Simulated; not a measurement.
**Property card for Al$_{2}$O$_{3}$**

Method: DFT PBEsol, scalar-relativistic, plane waves, PAW.

Settings: cutoff 420 eV, Γ-centred mesh 12×12×12 on the computed 5-atom cell, Gaussian smearing of 0.02 eV; no spin polarisation.

The structure is relaxed at this level of theory with its symmetry kept. This form isn't the usual stable structure of the compound.

```
Al O
1.0
     1.50784    0.87055    5.77441
    -1.50784    0.87055    5.77441
     0.00000   -1.74110    5.77441
Al O
2 3
Direct
  0.80706 0.80706 0.80706
  0.30671 0.30671 0.30671
  0.97180 0.97180 0.97180
  0.41788 0.41788 0.41788
  0.19354 0.19354 0.19354
```

```
Space group                                                                                                                                                                                                                         : R3m (No. 160)
Volume per atom                                                                                                                                                                                                                     : 9.10 Å³
Formation energy from the elements' standard states (uncorrected)                                                                                                                                                                   : -2.987 eV/atom
Kohn–Sham band gap                                                                                                                                                                                                                  : 4.07 eV, direct at Γ
Löwdin character of the top 1 eV of the valence band                                                                                                                                                                                : O 2p 97 %
Löwdin character of the lowest 1 eV of the conduction band                                                                                                                                                                          : Al 3s 39 %, O 2s 35 %, Al 3p 15 %, O 2p 8 %
Electron masses at the edge by Cartesian direction of the computed cell, whose vectors are (1.508, 0.871, 5.774), (-1.508, 0.871, 5.774), (0.000, -1.741, 5.774) Å (m_e; degenerate bands sorted by energy; no spin-orbit coupling) : x: 0.34; y: 0.34; z: 0.39
Hole masses at the edge by Cartesian direction of the computed cell, whose vectors are (1.508, 0.871, 5.774), (-1.508, 0.871, 5.774), (0.000, -1.741, 5.774) Å (m_e; degenerate bands sorted by energy; no spin-orbit coupling)     : x: 2.3; y: 2.3; z: 0.41
Bulk modulus                                                                                                                                                                                                                        : 220 GPa
Its pressure derivative                                                                                                                                                                                                             : 4.1
Electronic dielectric constant xx, yy, zz of the computed cell, whose vectors are (1.508, 0.871, 5.774), (-1.508, 0.871, 5.774), (0.000, -1.741, 5.774) Å (independent particles)                                                   : 3.5, 3.5, 3.3
Bader charges (e)                                                                                                                                                                                                                   : Al (1 in the cell) 2.52, Al (1 in the cell) 2.54, O (1 in the cell) -1.70, O (1 in the cell) -1.68, O (1 in the cell) -1.68
```

Cost: 14 of the runs behind this took 0.42 s to 3.8 min of wall time each (median 58 s), on 1 to 4 threads of Arm Neoverse N1 or Arm Neoverse V1 (where recorded). For example: PBEsol cell relaxation, 46 s on 4 threads; PBEsol fixed-volume relaxation (7 runs), 57 to 97 s each on one thread; PBEsol single point, 1.8 min on one thread. Launch command of the longest: `dft run input.yaml --threads 1 --pin off --max-ram 2560MiB --backend cpu --events-out ev --progress --plain --runs-dir out`. Each time covers all that its run computed. Some hosts were shared, so the times are rough. The program was a development build.
